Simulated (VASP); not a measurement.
**ZrO2: single point with PBE**

Crystal: ZrO2.

```xyz
12
Lattice="5.2600 0.0000 0.0000 0.0000 5.0680 0.0000 0.0000 0.0000 5.0770" Properties=species:S:1:pos:R:3 pbc="T T T"
Zr    2.7878    3.7148    1.2692
Zr    2.4722    1.3532    3.8077
Zr    0.1578    1.3532    1.2692
Zr    5.1022    3.7148    3.8077
O     3.8345    2.3465    2.5385
O     1.4255    2.7215    0.0000
O     1.2045    2.7215    2.5385
O     4.0555    2.3465    0.0000
O     4.5289    4.7234    2.0003
O     0.7311    0.3446    4.5388
O     1.8989    0.3446    2.0003
O     3.3611    4.7234    4.5388
```

Measurements of this composition are mostly on another form, of space group No. 14.

```yaml
Program: VASP 6.6.1
Task: single point
Functional: PBE
Potentials_or_basis: VASP PAW PBE potentials, release 64 (Zr_sv, O)
Cutoff: 520 eV
k_mesh: 4 × 4 × 4
Occupations: fermi-dirac, width 0.05 eV
Spin: no spin polarisation
Further_INCAR_settings: ALGO = Normal; EDIFF = 1e-07
```

- Pressure: 6.5 GPa
- Largest force: 0.233 eV/Å
- Band gap on the k mesh: 3.87 eV, indirect (least direct gap 4.00 eV)

Forces in eV/Å, atoms in the order of the input:
```
Zr  -0.003  0.175  0.154
Zr   0.003 -0.175  0.154
Zr  -0.003 -0.175  0.154
Zr   0.003  0.175  0.154
O    0.083 -0.005 -0.124
O   -0.083  0.005 -0.124
O    0.083  0.005 -0.124
O   -0.083 -0.005 -0.124
O    0.188  0.117 -0.030
O   -0.188 -0.117 -0.030
O    0.188 -0.117 -0.030
O   -0.188  0.117 -0.030
```

Stress tensor (GPa, compression positive):
```
7.02 0.00 0.00
0.00 5.76 0.00
0.00 0.00 6.79
```

Levels at points of the mesh, in eV from the valence-band top:
```tsv
k point	band 45	band 46	band 47	band 48	band 49	band 50	band 51	band 52
(0.00, 0.00, 0.00)	-0.79	-0.30	-0.14	0.00	4.39	4.43	4.63	4.94
(0.50, 0.00, 0.00)	-0.68	-0.68	-0.45	-0.45	4.55	4.55	4.93	4.93
(0.00, 0.50, 0.00)	-0.76	-0.42	-0.18	-0.13	3.87	4.31	4.43	4.91
(0.50, 0.50, 0.00)	-0.75	-0.75	-0.50	-0.50	4.21	4.21	4.46	4.46
(0.00, 0.00, 0.50)	-0.39	-0.39	-0.27	-0.27	4.05	4.05	4.53	4.53
(0.50, 0.00, 0.50)	-0.72	-0.72	-0.72	-0.72	4.51	4.51	4.51	4.51
(0.00, 0.50, 0.50)	-0.96	-0.96	-0.38	-0.38	3.97	3.97	4.27	4.27
(0.50, 0.50, 0.50)	-0.84	-0.84	-0.84	-0.84	4.08	4.08	4.08	4.08
```

It took 3.2 min on 1 thread of Intel(R) Xeon(R) 6975P-C (Granite Rapids), on a shared host, peak memory 0.32 GiB.

A k mesh can miss the band edges. Expect the measured gap to be larger: semilocal functionals such as PBE lack the derivative discontinuity.
